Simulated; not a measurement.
**YCu, one cell by several methods**

```xyz
2
Lattice="3.4581 0.0000 0.0000 0.0000 3.4581 0.0000 0.0000 0.0000 3.4581" Properties=species:S:1:pos:R:3 pbc="T T T"
Y     0.0000    0.0000    0.0000
Cu    1.7291    1.7291    1.7291
```

Atoms are numbered in the order listed.

Structure from Materials Project entry mp-712 (possibly hypothetical), not relaxed further.

Methods: DFT, r2SCAN, PAW with the program's default frozen-core files, scalar-relativistic; DFT, r2SCAN, all-electron LAPW, scalar-relativistic.

For PAW: a Γ-centred 11×11×11 k mesh, Fermi–Dirac smearing of 0.03 eV, cutoff 500 eV, no spin polarisation; the PAW files were made with PBE, and the program remakes their frozen cores for this functional. LAPW targets a basis error of 1 meV/atom. The runs share mesh, smearing and spin set-up. Plane-wave (PAW) pressures include the program's estimate of the Pulay term.

Stress and pressure are positive in compression.

Levels count from the Fermi level.

PAW results:

```tsv
quantity	PAW
pressure (GPa)	0.22
highest filled level at M (eV)	-2.160
lowest empty level at M (eV)	0.480
highest filled level at X (eV)	-2.215
lowest empty level at X (eV)	0.593
highest filled level at Γ (eV)	-3.006
lowest empty level at Γ (eV)	0.657
```

**Question.** What does LAPW (all electrons) give for the same quantities?

**Answer.** 
| quantity | LAPW |
| --- | --- |
| pressure (GPa) | 0.23 |
| highest filled level at M (eV) | -2.158 |
| lowest empty level at M (eV) | 0.479 |
| highest filled level at X (eV) | -2.213 |
| lowest empty level at X (eV) | 0.594 |
| highest filled level at Γ (eV) | -3.004 |
| lowest empty level at Γ (eV) | 0.658 |

Run times: of two timed runs behind this (inputs of 2 atoms), the shorter took 17 s of wall time and the longer 19 s, on one thread (processor not recorded). The program was a development build.
